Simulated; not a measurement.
## ThS2: gradients before and after relaxing the atoms

Start: an entry of the Crystallography Open Database (COD; perhaps a calculated or model structure).

```yaml
crystal:
  lattice:
    - [7.26700, 0.00000, 0.00000]
    - [0.00000, 4.27300, 0.00000]
    - [0.00000, 0.00000, 8.61500]
  atoms:
    - { symbol: Th, position: [0.24745, 0.25000, 0.11982] }
    - { symbol: Th, position: [0.25255, 0.75000, 0.61982] }
    - { symbol: Th, position: [0.74745, 0.25000, 0.38018] }
    - { symbol: Th, position: [0.75255, 0.75000, 0.88018] }
    - { symbol: S, position: [0.85970, 0.25000, 0.06980] }
    - { symbol: S, position: [0.64030, 0.75000, 0.56980] }
    - { symbol: S, position: [0.35970, 0.25000, 0.43020] }
    - { symbol: S, position: [0.14030, 0.75000, 0.93020] }
    - { symbol: S, position: [0.97030, 0.25000, 0.66620] }
    - { symbol: S, position: [0.52970, 0.75000, 0.16620] }
    - { symbol: S, position: [0.47030, 0.25000, 0.83380] }
    - { symbol: S, position: [0.02970, 0.75000, 0.33380] }
```

Atom numbers follow the list; atoms alike are taken as one site, whose name carries the number of the first.

Method: Kohn–Sham DFT, PBE, plane waves and PAW, scalar-relativistic, 420 eV cutoff, Γ-centred 4×7×4 k-points, Fermi–Dirac smearing 0.02 eV.

The largest force at the start is 0.090 eV/Å. Relaxing the ions at fixed cell moves them by 0.018 Å at most (atom 2, Th) and 0.012 Å rms.

```
site  atom  moved (Å)   first shell before    first shell after  V_zz before (10²¹ V/m²)  η before
  Th     1      0.018   9 S at 2.80–3.24 Å   9 S at 2.80–3.25 Å                   -18.92      0.51
  S5     5      0.006  4 Th at 2.80–2.85 Å  4 Th at 2.80–2.86 Å                     2.17      0.30
  S9     9      0.007  5 Th at 2.95–3.24 Å  5 Th at 2.93–3.25 Å                    -2.82      0.06
```

Task: How do the gradients change?

Result: 

```csv
site,atom,V_zz after,η after,change of V_zz
Th,1,-18.88,0.52,+0.04
S5,5,2.20,0.32,+0.03
S9,9,-2.77,0.09,+0.05
```

The largest change of V_zz is on S9, from -2.82 to -2.77. The whole tensor moves most on Th, by 0.32 along its most changed direction. In per cent, |V_zz| changes by 0 on Th, -2 to +1 on S (all sites that start above 0.5).

Spin–orbit coupling is left out, which shifts gradients on Th by tens of per cent.

Time and hardware: of two timed runs behind this (inputs of 12 atoms), the shorter took 49 s of wall time and the longer 1.8 min, on one thread of Intel Xeon Platinum 8259CL (Skylake/Cascade Lake). Launch command: `dft run input.yaml --threads 1 --pin off --max-ram 3072MiB --backend cpu --events-out ev --progress --plain --runs-dir out`. The hosts were shared, so the times are rough. The program was a development build.
